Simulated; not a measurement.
Method: DFT PBEsol, scalar-relativistic, plane waves, PAW.

Settings: cutoff 420 eV, Γ-centred mesh 9×9×9 on the computed 4-atom cell, Gaussian smearing of 0.10 eV; no spin polarisation.

Structure with the computed forces (eV/Å) in the last three columns:

```xyz
4
Lattice="4.0934 -0.1596 0.1596 -0.1596 4.0934 0.1596 0.1596 0.1596 4.0934" Properties=species:S:1:pos:R:3:forces:R:3 pbc="T T T" pressure_GPa=-7.99
Zr    0.0506    0.0506   -0.0506   -0.6380   -0.6380    0.6380
Pt   -0.0029    2.0301    2.0779   -0.0500    1.0040    0.3160
Pt    2.1752   -0.0029    2.2229   -0.3160   -0.0500   -1.0040
Pt    1.8705    2.0156    0.1625    1.0040   -0.3160    0.0500
```

Stress tensor (GPa, compression positive):

```
-7.99  7.72 -7.72
 7.72 -7.99 -7.72
-7.72 -7.72 -7.99
```

Spin–orbit coupling is left out, which can shift energies with elements as heavy as these.

Run time: the PBEsol single point behind this (4 atoms in its input) took 20 s on one thread (processor not recorded). The program was a development build.
